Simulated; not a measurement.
Structures of BaSrO$_{2}$: which is lowest?

Plane-wave DFT with scalar-relativistic PAW potentials, cutoff 420 eV, Γ-centred meshes chosen by cell and gap, Gaussian smearing with energies taken to zero width. Every cell was relaxed (cell and atoms) in a run of its own, within the symmetry of its start. Functional: PBE.

Relaxed structures (starts from databases or built by putting these elements on another compound's sites):
A. P4/mmm, 4 atoms in the computed cell, a = 3.822 Å, c = 5.399 Å; sites (symmetry × multiplicity) Ba 4/mmm × 1, Sr 4/mmm × 1, O 4/mmm × 1 + 4/mmm × 1; start: database
B. R-3m, 4 atoms in the computed cell, a = 3.803 Å, c = 18.717 Å; sites (symmetry × multiplicity) Ba -3m × 3, Sr -3m × 3, O 3m × 6; start: database

Q: Rank them by energy. Could pressure change the order?

A:
| structure | group | E − E(lowest) (meV/atom) | V (Å³/atom) | gap on mesh (eV) |
| --- | --- | --- | --- | --- |
| B | R-3m | 0.0 | 19.53 | 2.75 |
| A | P4/mmm | 23.7 | 19.72 | 2.29 |

B is lowest, 24 meV/atom under A. The lowest is also the densest of these, so pressure wouldn't bring one of the others in at first order. Other structures may lie lower than all of these, and vibrations aren't counted.

Spin-orbit coupling is left out, which matters for the bands of heavy elements. An odd mesh misses points on the zone edge, so a gap read on it can be too wide.

Of two timed runs behind this (PBE cell relaxation; inputs of 4 atoms), the shorter needed 7.7 s of wall time and the longer 49 s, on 1 to 4 threads of Arm Neoverse V1 or Intel Xeon 6975P-C (Granite Rapids). Launch command of the longer: `dft run input.yaml --threads 1 --pin off --max-ram 2560MiB --backend cpu --events-out ev --progress --plain --runs-dir out`. The hosts were shared with other jobs. The program was a development build.
